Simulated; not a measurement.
Cs2SnAu2S4 (Fddd) from a database of computed structures, relaxed with r2SCAN. Space group Fddd (No. 70), orthorhombic; a = 6.185 Å, b = 14.491 Å, c = 25.109 Å in the conventional setting, 31.26 Å³ an atom. Around Cs lie 8 S at 3.59–3.99 Å; around Sn lie 4 S at 2.43 Å; around S lie 1 Au at 2.31 Å and 1 Sn at 2.43 Å and 4 Cs at 3.59–3.99 Å; around Au lie 2 S at 2.31 Å.

```yaml
crystal:
  lattice:
    - [0.00000, 7.24573, 12.55457]
    - [3.09232, 0.00000, 12.55457]
    - [3.09232, 7.24573, 0.00000]
  atoms:
    - { symbol: Cs, position: [0.18067, 0.18067, 0.81933] }
    - { symbol: Cs, position: [0.06933, 0.06933, 0.43067] }
    - { symbol: Cs, position: [0.81933, 0.81933, 0.18067] }
    - { symbol: Cs, position: [0.43067, 0.43067, 0.06933] }
    - { symbol: Sn, position: [0.25000, 0.25000, 0.25000] }
    - { symbol: Sn, position: [0.00000, 0.00000, 0.00000] }
    - { symbol: S, position: [0.05171, 0.83245, 0.74760] }
    - { symbol: S, position: [0.88177, 0.50240, 0.41755] }
    - { symbol: S, position: [0.74760, 0.36823, 0.05171] }
    - { symbol: S, position: [0.50240, 0.88177, 0.19829] }
    - { symbol: S, position: [0.41755, 0.19829, 0.88177] }
    - { symbol: S, position: [0.19829, 0.41755, 0.50240] }
    - { symbol: S, position: [0.36823, 0.74760, 0.83245] }
    - { symbol: S, position: [0.83245, 0.05171, 0.36823] }
    - { symbol: Au, position: [0.43743, 0.43743, 0.56257] }
    - { symbol: Au, position: [0.68743, 0.68743, 0.81257] }
    - { symbol: Au, position: [0.81257, 0.81257, 0.68743] }
    - { symbol: Au, position: [0.56257, 0.56257, 0.43743] }
```

The questions ask for values computed with an electronic-structure code on this geometry. (Simulation; no magnetic order is allowed.)

Given (6×6×6 mesh): With r2SCAN the valence top lies at k = (0.156, 0.271, 0.438) and the conduction bottom at Γ, 2.41 eV higher; the smallest vertical gap, at Γ, is 2.50 eV.

Question: How does the gap change from r2SCAN to PBE+SOC (6×6×6)?

Answer: With PBE+SOC the valence top lies at Σ₀ and the conduction bottom at Γ, 1.92 eV higher; the smallest vertical gap, at Γ, is 1.98 eV. The gap differs by -0.49 eV from r2SCAN's.

Question: Estimate the gap with HSE06 on 4×4×4.

Answer: With HSE06 the valence top lies at Γ–Σ₀ (0.80 of the way from Γ) and the conduction bottom at Γ, 3.08 eV higher; the smallest vertical gap, at Γ, is 3.18 eV. The gap differs by +0.67 eV from r2SCAN's.

Question: What does PBE0 give for the gap (4×4×4 mesh)?

Answer: With PBE0 the valence top lies at Γ–Σ₀ (0.80 of the way from Γ) and the conduction bottom at Γ, 3.77 eV higher; the smallest vertical gap, at Γ, is 3.87 eV. The gap differs by +1.36 eV from r2SCAN's.

Question: What do these levels agree on?

Answer: Among these functionals the gap stays indirect.

Only the levels marked +SOC include spin-orbit coupling.

Where an edge lies off the special points, it is a point of the mesh or the k point where a search put PBE's edge or least direct gap, reused for the other functionals, whose own edges may lie a little apart.

Coordinates of k points refer to the reciprocal vectors of the primitive cell of the runs.

PBE's own run along the path (2.06 eV) came before the search for the edges and missed one, so it isn't listed.

Timing: 7 timed runs behind this (inputs of 18 atoms) took 8 s to 6.4 min of wall time each (median 14 s), on one NVIDIA H100 GPU, with 4 threads of AMD EPYC 7R13 (Zen 3). For example: PBE band structure, 8 s; PBE relaxation, 8.6 s; r2SCAN single point, 9.8 s; r2SCAN relaxation, 17 s; HSE06 single point, 5.3 min; PBE0 single point, 6.4 min. The times give a sense of scale, and aren't a controlled comparison. The hosts were shared, so the times are rough. The program was a development build.
